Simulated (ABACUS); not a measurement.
**CaS (Oldhamite) under changes of volume**

One of the cells (22.979 Å³/atom); the others are scaled copies at fixed shape and fractional positions:

```xyz
2
Lattice="0.0000 2.8430 2.8430 2.8430 0.0000 2.8430 2.8430 2.8430 0.0000" Properties=species:S:1:pos:R:3 pbc="T T T"
Ca    0.0000    0.0000    0.0000
S     2.8430    2.8430    2.8430
```

* Program: ABACUS 3.10.1
* Functional: PBE
* Potentials or basis: PseudoDojo NC SR 0.4.1 PBE standard
* Cutoff: 1361 eV
* Density cutoff: 5442 eV
* Basis: DZP LCAO (the cutoffs set its grid)
* k mesh: 8 × 8 × 8
* Occupations: fermi-dirac, width 0.05 eV
* Spin: no spin polarisation

| volume (Å³/atom) | energy over the lowest point (meV/atom) | pressure (GPa) | gap on the mesh (eV) |
| --- | --- | --- | --- |
| 21.600 | ? | ? | ? |
| 22.060 | 17.23 | 4.1 | 2.22 |
| 22.519 | 7.69 | 2.6 | 2.27 |
| 22.979 | 2.07 | 1.3 | 2.32 |
| 23.439 | 0.00 | 0.1 | 2.37 |
| 23.898 | 1.16 | -0.9 | 2.41 |
| 24.358 | 5.24 | -1.9 | 2.45 |

Question: What does the run at 21.600 Å³/atom give?

Answer: Energy over the lowest point 31.12 meV/atom; pressure 5.7 GPa; gap on the mesh 2.16 eV.

Worked out: A Birch-Murnaghan fit of order 3 (a polynomial in V^(-2/3)) to the other rows has its minimum at 23.50 Å³/atom with B0 = V·E''(V) = 57 GPa and B' = 4.0. It gives 31.13 meV/atom at 21.600 Å³/atom, against the run's 31.12, and -dE/dV = 5.7 GPa, against 5.7. A straight line through the other rows of the gap, of slope 2.34 eV per unit of ln V, extrapolates to 2.17 eV, against the run's 2.16.

Energies are extrapolated to zero smearing.

Caveats: the atomic orbitals were generated for these runs and aren't a published set; the basis of atomic orbitals isn't converged, which shifts pressures, moduli and gaps.

A mesh can miss the band edges.

Time and hardware: 7 timed runs behind this (PBE equation of state; inputs of 2 atoms) needed 5.2 to 6.3 s of wall time each (median 6 s), on 4 MPI ranks of AMD EPYC 7B13 (Zen 3). Launch command: `OMP_NUM_THREADS=1 mpirun -np 4 abacus > log`. The hosts were shared with other jobs, which can slow a run.
